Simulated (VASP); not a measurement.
A run of VASP 6.6.1 is set up as follows.

INCAR

```
SYSTEM = YF3
ALGO = Fast ; EDIFF = 1E-8
ENCUT = 520 ; GGA = PE
ISIF = 2 ; ISMEAR = -1
LASPH = .True. ; LCHARG = .False.
LEFG = .True. ; LREAL = Auto
LWAVE = .False. ; NBANDS = 78
NELM = 100 ; PREC = Accurate
SIGMA = 0.02
```

KPOINTS

```
k-points
0
Gamma
  3 3 5
  0 0 0
```

File POSCAR:

```
YF3
1.0
    6.3881841300      0.0000000000      0.0000000000
    0.0000000000      6.8561960900      0.0000000000
    0.0000000000      0.0000000000      4.3553997500
Y F
4 12
Direct
    0.6308276300      0.7500000000      0.9366972400
    0.8691723700      0.2500000000      0.4366972400
    0.1308276300      0.7500000000      0.5633027600
    0.3691723700      0.2500000000      0.0633027600
    0.1655448500      0.4370607800      0.3813566700
    0.3344551500      0.5629392200      0.8813566700
    0.6655448500      0.0629392200      0.1186433300
    0.8344551500      0.9370607800      0.6186433300
    0.5218338100      0.2500000000      0.5859785800
    0.9781661900      0.7500000000      0.0859785800
    0.0218338100      0.2500000000      0.9140214200
    0.4781661900      0.7500000000      0.4140214200
    0.1655448500      0.0629392200      0.3813566700
    0.3344551500      0.9370607800      0.8813566700
    0.6655448500      0.4370607800      0.1186433300
    0.8344551500      0.5629392200      0.6186433300
```

Potentials or basis: VASP PAW PBE potentials, release 64 (Y_sv, F).

Command:

```console
$ cat potpaw_PBE.64/Y_sv/POTCAR potpaw_PBE.64/F/POTCAR > POTCAR
$ mpirun -np 1 vasp_std > vasp.out
```

Task: What does it give for the band gap on the k mesh?

Result: 7.93 eV, indirect (least direct gap 7.94 eV).

Task: Predict the pressure.

Result: 4.0 GPa.

Task: What does it give for the largest force?

Result: 0.031 eV/Å.

Stress tensor (GPa, compression positive):
```
3.88 0.00 0.00
0.00 4.06 0.00
0.00 0.00 4.16
```

Caveat: an odd mesh through Γ misses points on the zone boundary, where band edges often lie.

The VASP run behind this (16 atoms in its input) took 19 min on one MPI rank of Intel Xeon Platinum 8488C (Sapphire Rapids). The host was shared, so the time is rough.
